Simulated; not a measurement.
# How much do the gradients of CaAsH₅O₆ depend on the method?

Cell: a computed structure from the Materials Project (it need not be an observed phase).

```cif
data_CaAsH5O6
_symmetry_space_group_name_H-M 'Cc'
_symmetry_Int_Tables_number 9
_cell_length_a 6.2360
_cell_length_b 17.2821
_cell_length_c 6.1553
_cell_angle_alpha 90.000
_cell_angle_beta 108.435
_cell_angle_gamma 90.000
loop_
_atom_site_label
_atom_site_type_symbol
_atom_site_symmetry_multiplicity
_atom_site_Wyckoff_symbol
_atom_site_fract_x
_atom_site_fract_y
_atom_site_fract_z
Ca Ca 4 a 0.7157 0.1724 0.8794
H3 H 4 a 0.8199 0.0859 0.3666
H4 H 4 a 0.8130 0.0163 0.7000
H5 H 4 a 0.5751 0.9257 0.7144
H6 H 4 a 0.5268 0.4259 0.2395
H9 H 4 a 0.6820 0.6833 0.6951
As As 4 a 0.3099 0.1801 0.0836
O15 O 4 a 0.7390 0.0725 0.2048
O16 O 4 a 0.8596 0.0724 0.6962
O17 O 4 a 0.5315 0.2401 0.0928
O18 O 4 a 0.5735 0.2700 0.5885
O20 O 4 a 0.3586 0.1019 0.2566
O21 O 4 a 0.2720 0.1406 0.7976
```

One atom of each set is listed; the run and its k-mesh use a cell of 26 atoms with edges of 9.19, 9.19, 6.16 Å.

First run. Method: Kohn–Sham DFT, PBE, plane waves and PAW, scalar-relativistic, 420 eV cutoff, Γ-centred 4×4×4 k-points, Fermi–Dirac smearing 0.02 eV.

```csv
site,V_zz (10²¹ V/m²),η
Ca,-3.42,0.74
H3,3.45,0.07
H4,2.38,0.14
H5,1.77,0.13
H6,3.30,0.08
H9,2.54,0.09
As,11.35,0.61
O15,-10.25,0.95
O16,-11.37,0.92
O17,14.19,0.24
O18,13.27,0.43
O20,14.69,0.14
O21,-10.79,0.75
```

Second run. The same atoms and settings, except that the functional is r2SCAN and the cutoff is 500 eV.

(1) Given the first result, estimate the second.

## Answers

(1) 

| site | V_zz | η | change of V_zz |
| --- | --- | --- | --- |
| Ca | -3.47 | 0.74 | -0.05 |
| H3 | 3.37 | 0.08 | -0.08 |
| H4 | 2.28 | 0.15 | -0.10 |
| H5 | 1.66 | 0.14 | -0.11 |
| H6 | 3.21 | 0.09 | -0.09 |
| H9 | 2.44 | 0.10 | -0.10 |
| As | 12.11 | 0.60 | +0.76 |
| O15 | -10.70 | 0.94 | -0.45 |
| O16 | -11.79 | 0.91 | -0.42 |
| O17 | 14.55 | 0.22 | +0.36 |
| O18 | 13.68 | 0.41 | +0.41 |
| O20 | 15.05 | 0.12 | +0.36 |
| O21 | -11.32 | 0.74 | -0.53 |

The largest change of V_zz is on As, from 11.35 to 12.11. In per cent, |V_zz| changes by +1 on Ca, -6 to -2 on H, +7 on As, +2 to +5 on O (all sites that start above 0.5).

The lattice is static: at room temperature water may turn and average the couplings of its hydrogen.
For the first run: The largest force is 0.7 eV/Å, so the atoms aren't at the calculated equilibrium and relaxing them would move these values.
For the second run: At this cell the principal stresses reach 5 GPa in size with r2SCAN, which can matter for small gradients. The largest force is 1.4 eV/Å, so the atoms aren't at the calculated equilibrium and relaxing them would move these values.

Run times: of two timed runs behind this (inputs of 26 atoms), the shorter took 85 s of wall time and the longer 3.2 min, on one thread of Arm Neoverse V2. Launch command: `dft run input.yaml --threads 1 --pin off --max-ram 2560MiB --backend cpu --events-out ev --progress --plain --runs-dir out`. The hosts were shared, and the program was a development build.
